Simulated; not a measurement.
**Several inputs for Sb2O3**

Cell: a COD entry, taken as it stands.

Space group Fd-3m:1 (No. 227); a = 11.1519 Å.

```csv
site,Wyckoff,site symmetry,x,y,z
Sb,32e,.3m,0.8853,0.8853,0.3853
O,48f,2.mm,0.1862,0.5000,0.0000
```

One atom of each set is listed; the run and its k-mesh use a cell of 20 atoms with edges of 7.89, 7.89, 7.89 Å.

Reference run. The numbers come from a DFT calculation (PBE, plane waves and PAW, scalar-relativistic, 420 eV cutoff, Γ-centred 3×3×3 k-points, Fermi–Dirac smearing 0.02 eV).

It gives V_zz (10²¹ V/m²) Sb -37.2 (η 0.00), O 9.62 (η 0.74). Each of these runs changes the input as listed (caps on SCF iterations aside):

A. kpoints.mp_grid.grid: [3, 3, 3] → [4, 4, 4]
B. scf.n_extra_bands: not typed → 1; hamiltonian.dispersion: not typed → d3bj

Problem. How does each run end, and how far do the gradients move?

Solution. 

```tsv
run	Sb V_zz (η)	O V_zz (η)	largest change of a gradient tensor, all atoms	note
A	-37.2 (0.00)	9.62 (0.74)	0.01	converged
B	-37.2 (0.00)	9.62 (0.74)	0.00	converged
```

None of them moves a gradient tensor by more than 0.01.

On the reference run: The calculated pressure of 6 GPa (PBE) comes largely from the unrelaxed atoms: it is 1.8 GPa once they are relaxed in the same cell. The largest force is 0.8 eV/Å, so the atoms aren't at the calculated equilibrium and relaxing them would move these values. Without spin–orbit coupling (the program notes it for Sb) the gradients can shift by some per cent, and by up to a factor of two, as the program warns. With these PAW files V_zz is typically within 2 to 3 % of all-electron values, but misses above 10 % occur on Sb.

Cost: 4 timed runs behind this (inputs of 20 atoms) needed 16 to 42 s of wall time each, on one thread of Arm Neoverse V1. Launch command: `dft run input.yaml --threads 1 --pin off --max-ram 2560MiB --backend cpu --events-out ev --progress --plain --runs-dir out`. The hosts were shared, and the program was a development build.
